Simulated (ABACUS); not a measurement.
# PIr2 (Fm-3m) in ABACUS: reference runs

How does PIr2 come out in PBE? The cell is run as given and disturbed, then over a range of volumes.

All numbers are computed with ABACUS 3.10.1; they aren't measurements. Logs are shortened: lines on timing, memory, paths and dates and some standing lists are left out, and cuts for length are marked.

**1. The crystal as given**

It takes space group Fm-3m (No. 225, cubic). The conventional cell has a = 5.535 Å, b = 5.535 Å, c = 5.535 Å, α = 90.00°, β = 90.00°, γ = 90.00°. Ir (site symmetry -43m) has 4 P at 2.40 Å as nearest neighbours. Around P (site symmetry m-3m) lie 8 Ir at 2.40 Å.

**2. Single point, PBE**

File INPUT:

```
INPUT_PARAMETERS
suffix              PIr2
calculation         scf
basis_type          pw
pseudo_dir          ./
symmetry            1
dft_functional      pbe
ecutwfc             68
pseudo_rcut         10
nspin               1
nbands              24
ks_solver           dav
smearing_method     fd
smearing_sigma      0.00367493
scf_thr             1e-08
scf_nmax            100
mixing_type         broyden
mixing_beta         0.7
cal_force           1
cal_stress          1
out_chg             1
out_pot             2
out_elf             1
```

File STRU:

```
ATOMIC_SPECIES
Ir 192.2170 Ir.upf
P 30.9738 P.upf

LATTICE_CONSTANT
1.8897261246

LATTICE_VECTORS
0.0000000000 2.7675000000 2.7675000000
2.7675000000 0.0000000000 2.7675000000
2.7675000000 2.7675000000 0.0000000000

ATOMIC_POSITIONS
Direct

Ir
0.0
2
0.7500000000 0.7500000000 0.7500000000 1 1 1
0.2500000000 0.2500000000 0.2500000000 1 1 1

P
0.0
1
0.0000000000 0.0000000000 0.0000000000 1 1 1
```

File KPT:

```
K_POINTS
0
Gamma
8 8 8 0 0 0
```

Potentials or basis: PseudoDojo NC SR 0.4.1 PBE standard, plane waves.

Run with:

```console
$ OMP_NUM_THREADS=1 mpirun -np 4 abacus > log
```

running log:

```text
ABACUS v3.10.1

               Atomic-orbital Based Ab-initio Computation at UStc

 ------------------------------------------------------------------------------------

 READING GENERAL INFORMATION
                           global_out_dir = OUT.PIr2/
                           global_in_card = INPUT
                               pseudo_dir = ./
                              orbital_dir =
                                    DSIZE = 4
                                    GSIZE = 1

 READING UNITCELL INFORMATION
                                    ntype = 2
                  lattice constant (Bohr) = 1.88973
              lattice constant (Angstrom) = 1

 READING ATOM TYPE 1
                               atom label = Ir
                      L=0, number of zeta = 1
                      L=1, number of zeta = 1
                      L=2, number of zeta = 1
             number of atom for this type = 2

 READING ATOM TYPE 2
                               atom label = P
                      L=0, number of zeta = 1
                      L=1, number of zeta = 1
                      L=2, number of zeta = 1
             number of atom for this type = 1

                        TOTAL ATOM NUMBER = 3
DIRECT COORDINATES
    atom                   x                   y                   z     mag                  vx                  vy                  vz
taud_Ir1            0.7500000000        0.7500000000        0.7500000000  0.0000        0.0000000000        0.0000000000        0.0000000000
taud_Ir2            0.2500000000        0.2500000000        0.2500000000  0.0000        0.0000000000        0.0000000000        0.0000000000
taud_P1            0.0000000000        0.0000000000        0.0000000000  0.0000        0.0000000000        0.0000000000        0.0000000000

                          Volume (Bohr^3) = 286.081
                             Volume (A^3) = 42.3928

 Lattice vectors: (Cartesian coordinate: in unit of a_0)
                   +0             +2.7675             +2.7675
              +2.7675                  +0             +2.7675
              +2.7675             +2.7675                  +0
 Reciprocal vectors: (Cartesian coordinate: in unit of 2 pi/a_0)
            -0.180668           +0.180668           +0.180668
            +0.180668           -0.180668           +0.180668
            +0.180668           +0.180668           -0.180668
 The esolver type has been set to : ksdft_pw

                PAO radial cut off (Bohr) = 10

 Read in pseudopotential file is Ir.upf
                     pseudopotential type = NC
          exchange-correlation functional = PBE
                 nonlocal core correction = 1
                        valence electrons = 17
                                     lmax = 3
                           number of zeta = 4
                     number of projectors = 8
                           L of projector = 0
                           L of projector = 0
                           L of projector = 1
                           L of projector = 1
                           L of projector = 2
                           L of projector = 2
                           L of projector = 3
                           L of projector = 3
                PAO radial cut off (Bohr) = 10

 Read in pseudopotential file is P.upf
                     pseudopotential type = NC
          exchange-correlation functional = PBE
                 nonlocal core correction = 1
                        valence electrons = 5
                                     lmax = 2
                           number of zeta = 2
                     number of projectors = 6
                           L of projector = 0
                           L of projector = 0
                           L of projector = 1
                           L of projector = 1
                           L of projector = 2
                           L of projector = 2
     initial pseudo atomic orbital number = 24

 SETUP THE ELECTRONS NUMBER
            electron number of element Ir = 17
      total electron number of element Ir = 34
             electron number of element P = 5
       total electron number of element P = 5
            AUTOSET number of electrons:  = 39
                           occupied bands = 20
                                   NBANDS = 24
                                   NLOCAL = 27

%%%%%%%%%%%%%%%%%%%%%%%%%%%%%%%%%%%%%%%%%%%%%%%%%%%%%%%%%%%%%%%%%%%%%%%%%%%%%%%%%%%%%%%%%%%%%%%%%%%%%%%%%%
 Warning: the number of valence electrons in pseudopotential > 9 for Ir: [Xe] 4f14 5d7 6s2
 Pseudopotentials with additional electrons can yield (more) accurate outcomes, but may be less efficient.
 If you're confident that your chosen pseudopotential is appropriate, you can safely ignore this warning.
%%%%%%%%%%%%%%%%%%%%%%%%%%%%%%%%%%%%%%%%%%%%%%%%%%%%%%%%%%%%%%%%%%%%%%%%%%%%%%%%%%%%%%%%%%%%%%%%%%%%%%%%%%

 SETUP THE PLANE WAVE BASIS
 energy cutoff for charge/potential (unit:Ry) = 272
            fft grid for charge/potential = [ 40, 40, 40 ]
                        fft grid division = [ 1, 1, 1 ]
        big fft grid for charge/potential = [ 40, 40, 40 ]
                                     nbxx = 16000
                                     nrxx = 16000

 SETUP PLANE WAVES FOR CHARGE/POTENTIAL
                    number of plane waves = 21595
                         number of sticks = 1027

 PARALLEL PW FOR CHARGE/POTENTIAL
     PROC   COLUMNS(POT)             PW
        1            257           5400
        2            256           5397
        3            257           5399
        4            257           5399
 --------------- sum -------------------
        4           1027          21595
                            number of |g| = 252
                                  max |g| = 24.4155
                                  min |g| = 0.0979233

----------- Double Check Mixing Parameters Begin ------------
mixing_type: broyden
mixing_beta: 0.7
mixing_gg0: 1
mixing_gg0_min: 0.1
mixing_ndim: 8
----------- Double Check Mixing Parameters End ------------

 LATTICE VECTORS: (CARTESIAN COORDINATE: IN UNIT OF A0)
                   +0             +2.7675             +2.7675
              +2.7675                  +0             +2.7675
              +2.7675             +2.7675                  +0
                       right hand lattice = 1
                                   NORM_A = 3.91384
                                   NORM_B = 3.91384
                                   NORM_C = 3.91384
                           ALPHA (DEGREE) = 60
                           BETA  (DEGREE) = 60
                           GAMMA (DEGREE) = 60

 The lattice vectors have been changed (STRU_SIMPLE.cif)

(for optimal symmetric configuration:)
                             BRAVAIS TYPE = 3
                     BRAVAIS LATTICE NAME = 03. Cubic F (face-centered)
                                    ibrav = 3
                                    IBRAV = 3
                                  BRAVAIS = FACE CENTERED CUBIC
                       LATTICE CONSTANT A = 5.535
Original cell was already a primitive cell.
                        ROTATION MATRICES = 48
              PURE POINT GROUP OPERATIONS = 48
                   SPACE GROUP OPERATIONS = 48
                              POINT GROUP = O_h
               POINT GROUP IN SPACE GROUP = O_h

 SETUP K-POINTS
                                    nspin = 1
                   Input type of k points = Monkhorst-Pack(Gamma)
                                   nkstot = 512
                       right hand lattice = 1
(for reciprocal lattice: )
                             BRAVAIS TYPE = 2
                     BRAVAIS LATTICE NAME = 02. Cubic I (body-centered)
                                    ibrav = 2
                       right hand lattice = 1
(for k-lattice: )
                             BRAVAIS TYPE = 2
                     BRAVAIS LATTICE NAME = 02. Cubic I (body-centered)
                                    ibrav = 2
                       right hand lattice = 1
                        ROTATION MATRICES = 48
                               nkstot_ibz = 29
K-POINTS REDUCTION ACCORDING TO SYMMETRY
     IBZ    DIRECT_X    DIRECT_Y    DIRECT_Z  WEIGHT  ibz2bz
       1  0.00000000  0.00000000  0.00000000  0.0020       0
       2  0.12500000  0.12500000  0.12500000  0.0156       1
       3  0.25000000  0.25000000  0.25000000  0.0156       2
       4  0.37500000  0.37500000  0.37500000  0.0156       3
       5  0.50000000  0.50000000  0.50000000  0.0078       4
       6  0.12500000  0.12500000  0.00000000  0.0117       9
[... 21 lines left out ...]
      28 -0.12500000  0.50000000  0.37500000  0.0234     101
      29  0.50000000  0.25000000 -0.25000000  0.0117     166

                               nkstot now = 29
[... K-POINTS DIRECT COORDINATES: 29 rows ...]

           k-point number in this process = 29
       minimum distributed K point number = 29
[... stars of the k points ...]

[... K-POINTS CARTESIAN COORDINATES: 29 rows ...]

[... K-POINTS DIRECT COORDINATES: 29 rows ...]

 SETUP PLANE WAVES FOR WAVE FUNCTIONS
     energy cutoff for wavefunc (unit:Ry) = 68
              fft grid for wave functions = [ 40, 40, 40 ]
                    number of plane waves = 3647
                         number of sticks = 313

 PARALLEL PW FOR WAVE FUNCTIONS
     PROC   COLUMNS(POT)             PW
        1             78            912
        2             79            913
        3             78            911
        4             78            911
 --------------- sum -------------------
        4            313           3647

 SETUP NONLOCAL PSEUDOPOTENTIALS IN PLANE WAVE BASIS
 Ir non-local projectors:
 projector 1 L=0
 projector 2 L=0
 projector 3 L=1
 projector 4 L=1
 projector 5 L=2
 projector 6 L=2
 projector 7 L=3
 projector 8 L=3
 P non-local projectors:
 projector 1 L=0
 projector 2 L=0
 projector 3 L=1
 projector 4 L=1
 projector 5 L=2
 projector 6 L=2
      TOTAL NUMBER OF NONLOCAL PROJECTORS = 82

 Init Non-Local PseudoPotential table :
 Init Non-Local-Pseudopotential done.

                                     npwx = 686

 Make real space PAO into reciprocal space.
       max mesh points in Pseudopotential = 1001
     dq(describe PAO in reciprocal space) = 0.01
                                    max q = 994

 number of pseudo atomic orbitals for Ir is 4
WARNING: norm of atomic wavefunction # 4 of atomic type Ir is 0.999964, renormalized

 number of pseudo atomic orbitals for P is 2
WARNING: norm of atomic wavefunction # 2 of atomic type P is 0.999977, renormalized

 -------------------------------------------
 SELF-CONSISTENT
 -------------------------------------------
                                 init_chg = atomic

 PW ALGORITHM --------------- ION=   1  ELEC=   1--------------------------------
 Notice: Threshold on eigenvalues was too large.
 hsover_error=0.39 > DRHO=0.0322635
 Origin diag ethr = 0.01
 New diag ethr = 8.2727e-05

 Density error is 0.0319446925516
                          Error Threshold = 8.2726984157e-05
----------------------------------------------------------
     Energy           Rydberg                 eV
----------------------------------------------------------
 E_KohnSham     -474.5721043438      -6456.8847309268
 E_Harris       -474.2674052367      -6452.7390868937
 E_Fermi        1.5244912396         20.7417674100
----------------------------------------------------------
[... 63 lines left out ...]
 Density error is 1.80678833193e-09
                          Error Threshold = 1.1517786041e-10
----------------------------------------------------------
     Energy           Rydberg                 eV
----------------------------------------------------------
 E_KohnSham     -474.5724134243      -6456.8889361827
 E_KS(sigma->0) -474.5722127256      -6456.8862055365
 E_Harris       -474.5723926303      -6456.8886532646
 E_band         -18.9140932673       -257.3394409390
 E_one_elec     -112.4620159850      -1530.1242259626
 E_Hartree      80.4609300390        1094.7271149095
 E_xc           -91.9663415384       -1251.2662691357
 E_Ewald        -350.6045845426      -4770.2200947016
 E_entropy(-TS) -0.0004013974        -0.0054612924
 E_descf        0.0000000000         0.0000000000
 E_exx          0.0000000000         0.0000000000
 E_Fermi        1.5294670395         20.8094666403
----------------------------------------------------------

 charge density convergence is achieved
 final etot is -6456.8889362 eV
 EFERMI = 20.80946664 eV
The vacuum level is 16.327420114 eV

 STATE ENERGY(eV) AND OCCUPATIONS    NSPIN == 1
 1/29 kpoint (Cartesian) = 0.0000 0.0000 0.0000 (678 pws)
       1       -71.5403     0.00390625
       2       -71.4886     0.00390625
       3       -28.5222     0.00390625
       4       -28.5222     0.00390625
       5       -28.5222     0.00390625
       6       -28.2409     0.00390625
[... 146 lines left out ...]
      23        24.5323    1.08074e-34
      24        26.2527    1.23259e-49

[... levels at 23 further k points ...]

------------------------------------------------------------------------------------------
 TOTAL-FORCE (eV/Angstrom)
------------------------------------------------------------------------------------------
                       Ir1         0.0000000000         0.0000000000         0.0000000000
                       Ir2         0.0000000000         0.0000000000         0.0000000000
                        P1         0.0000000000         0.0000000000         0.0000000000
------------------------------------------------------------------------------------------

----------------------------------------------------------------
 TOTAL-STRESS (KBAR)
----------------------------------------------------------------
        80.7486642819         0.0000000000         0.0000000000
         0.0000000000        80.7486642819        -0.0000000000
         0.0000000000        -0.0000000000        80.7486642819
----------------------------------------------------------------
 TOTAL-PRESSURE: 80.748664 KBAR

 --------------------------------------------
 !FINAL_ETOT_IS -6456.8889361827286848 eV
 --------------------------------------------
```

Run time: 6.4 s. Hardware: 4 MPI ranks of Intel Xeon Platinum 8559C (Emerald Rapids), shared host; peak memory 0.28 GiB.

What came out:

```
Free energy            : -6456.8889 eV
Pressure               : 8.1 GPa
Band gap on the k mesh : none (metal or under the smearing width)
```

**3. Single point, PBE (atoms moved at random, drawn with an rms of 0.05 Å)**

Changes to INPUT since step 2:

```diff
@@ -20,4 +20,2 @@
 cal_stress          1
-out_chg             1
-out_pot             2
-out_elf             1
+kpar                4
```

File STRU:

```
ATOMIC_SPECIES
Ir 192.2170 Ir.upf
P 30.9738 P.upf

LATTICE_CONSTANT
1.8897261246

LATTICE_VECTORS
0.0000000000 2.7675000000 2.7675000000
2.7675000000 0.0000000000 2.7675000000
2.7675000000 2.7675000000 0.0000000000

ATOMIC_POSITIONS
Direct

Ir
0.0
2
0.7493020000 0.7481760000 0.7597090000 1 1 1
0.2376690000 0.2520630000 0.2591990000 1 1 1

P
0.0
1
0.0071980000 -0.0091000000 0.0126800000 1 1 1
```

KPT is that of step 2.

Potentials or basis: PseudoDojo NC SR 0.4.1 PBE standard, plane waves.

Run with:

```console
$ OMP_NUM_THREADS=1 mpirun -np 4 abacus > log
```

running log:

```text
ABACUS v3.10.1

               Atomic-orbital Based Ab-initio Computation at UStc

 ------------------------------------------------------------------------------------

 READING GENERAL INFORMATION
                           global_out_dir = OUT.PIr2/
                           global_in_card = INPUT
                               pseudo_dir = ./
                              orbital_dir =
                                    DSIZE = 4
                                    GSIZE = 1

 READING UNITCELL INFORMATION
                                    ntype = 2
                  lattice constant (Bohr) = 1.88973
              lattice constant (Angstrom) = 1

 READING ATOM TYPE 1
                               atom label = Ir
                      L=0, number of zeta = 1
                      L=1, number of zeta = 1
                      L=2, number of zeta = 1
             number of atom for this type = 2

 READING ATOM TYPE 2
                               atom label = P
                      L=0, number of zeta = 1
                      L=1, number of zeta = 1
                      L=2, number of zeta = 1
             number of atom for this type = 1

                        TOTAL ATOM NUMBER = 3
DIRECT COORDINATES
    atom                   x                   y                   z     mag                  vx                  vy                  vz
[... 335 lines left out ...]
 E_KohnSham     -474.5705362422      -6456.8633958096
 E_KS(sigma->0) -474.5703227002      -6456.8604904221
 E_Harris       -474.5705424939      -6456.8634808675
 E_band         -18.9244203540       -257.4799481621
 E_one_elec     -112.5494079686      -1531.3132548992
 E_Hartree      80.5007823649        1095.2693336208
 E_xc           -91.9683907508       -1251.2941501014
 E_Ewald        -350.5530928038      -4769.5195136547
 E_entropy(-TS) -0.0004270839        -0.0058107751
 E_descf        0.0000000000         0.0000000000
 E_exx          0.0000000000         0.0000000000
 E_Fermi        1.5290107960         20.8032591288
----------------------------------------------------------

 charge density convergence is achieved
 final etot is -6456.8633958 eV
 EFERMI = 20.803259129 eV

 STATE ENERGY(eV) AND OCCUPATIONS    NSPIN == 1
 1/65 kpoint (Cartesian) = 0.0000 0.0000 0.0000 (2733 pws)
       1       -71.5437     0.00390625
       2       -71.4917     0.00390625
       3       -28.5335     0.00390625
       4       -28.5279     0.00390625
       5       -28.5227     0.00390625
       6       -28.2488     0.00390625
[... 146 lines left out ...]
      23        25.0846    5.07890e-40
      24        26.0605    1.69392e-48

[... levels at 59 further k points ...]

------------------------------------------------------------------------------------------
 TOTAL-FORCE (eV/Angstrom)
------------------------------------------------------------------------------------------
                       Ir1         0.0351572386        -0.1507154629        -0.1944005413
                       Ir2        -0.1955990698         0.6961786227         0.3177237294
                        P1         0.1604418311        -0.5454631598        -0.1233231881
------------------------------------------------------------------------------------------

----------------------------------------------------------------
 TOTAL-STRESS (KBAR)
----------------------------------------------------------------
        83.8208702364         0.8303292880         3.5690567721
         0.8303292880        85.6815503527         0.0719281268
         3.5690567721         0.0719281268        84.8464679378
----------------------------------------------------------------
 TOTAL-PRESSURE: 84.782963 KBAR

 --------------------------------------------
 !FINAL_ETOT_IS -6456.8633958096215792 eV
 --------------------------------------------
```

It took 53 s on 4 MPI ranks of Intel Xeon Platinum 8559C (Emerald Rapids), shared host; peak memory 0.64 GiB.

What came out:

| Property | Result |
| --- | --- |
| Free energy | -6456.8634 eV |
| Pressure | 8.5 GPa |
| Largest force | 0.790 eV/Å |
| Band gap on the k mesh | none (metal or under the smearing width) |

Forces in eV/Å, atoms in the order of the input:
```
Ir   0.035 -0.151 -0.194
Ir  -0.196  0.696  0.318
P    0.160 -0.545 -0.123
```

Stress tensor (GPa, compression positive):
```
8.38 0.08 0.36
0.08 8.57 0.01
0.36 0.01 8.48
```

The run has no spin-orbit coupling, so splittings on Ir are missing.

(Continued in part 2 of 2.)
